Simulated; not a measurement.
# MgF2: single point with PBE

Crystal: MgF2.

```
Mg F
1.0
     4.64398    0.00000    0.00000
     0.00000    4.73495    0.00000
     0.00000    0.00000    3.09233
Mg F
2 4
Direct
  0.00531 0.00526 0.00811
  0.50596 0.50401 0.50208
  0.71001 0.67432 0.98705
  0.29908 0.31688 0.00945
  0.21631 0.82847 0.50781
  0.78577 0.17995 0.49026
```

The cell comes from a database or a generator and needn't be the stable form of this composition.

The cell isn't the ideal one: atoms moved at random, drawn with an rms of 0.05 Å.

| Quantity | Value |
| --- | --- |
| Program | unnamed code |
| Task | single point |
| Functional | PBE |
| Potentials or basis | built-in PAW |
| Cutoff | 420 eV (not typed: the program's choice for these potentials) |
| k mesh | 6 × 6 × 9 |
| Occupations | fermi-dirac, width 0.05 eV |
| Spin | no spin polarisation |

```json
{"Pressure": "0.6 GPa", "Largest force": "0.680 eV/Å", "Band gap on the k mesh": "6.88 eV, direct"}
```

Forces in eV/Å, atoms in the order of the input:
```
Mg  -0.133 -0.082 -0.216
Mg  -0.212 -0.138 -0.152
F    0.400  0.460  0.301
F   -0.225  0.036 -0.121
F   -0.044 -0.267 -0.040
F    0.215 -0.010  0.228
```

Stress tensor (GPa, compression positive):
```
0.77 0.17 0.24
0.17 0.26 0.52
0.24 0.52 0.72
```

Levels at points of the mesh, in eV from the valence-band top:
```tsv
k point	band 22	band 23	band 24	band 25	band 26	band 27
(0.00, 0.00, 0.00)	-0.25	-0.23	0.00	6.88	12.00	12.14
(0.00, -0.50, 0.00)	-0.87	-0.42	-0.31	9.16	9.27	13.47
(-0.50, 0.00, 0.00)	-0.87	-0.27	-0.26	9.16	9.36	12.94
(-0.50, -0.50, 0.00)	-0.79	-0.66	-0.63	10.70	10.85	10.98
```

It took 8.8 s on 2 threads of Intel(R) Xeon(R) CPU @ 2.60GHz (Ice Lake), with other jobs on the host, peak memory 0.6 GiB.

Caveat: odd divisions of the mesh miss points on the zone boundary, where band edges often lie, so the gap on the mesh can be too wide; the pressure holds a Pulay correction of +0.6 GPa for the finite cutoff. A k mesh can miss the band edges.
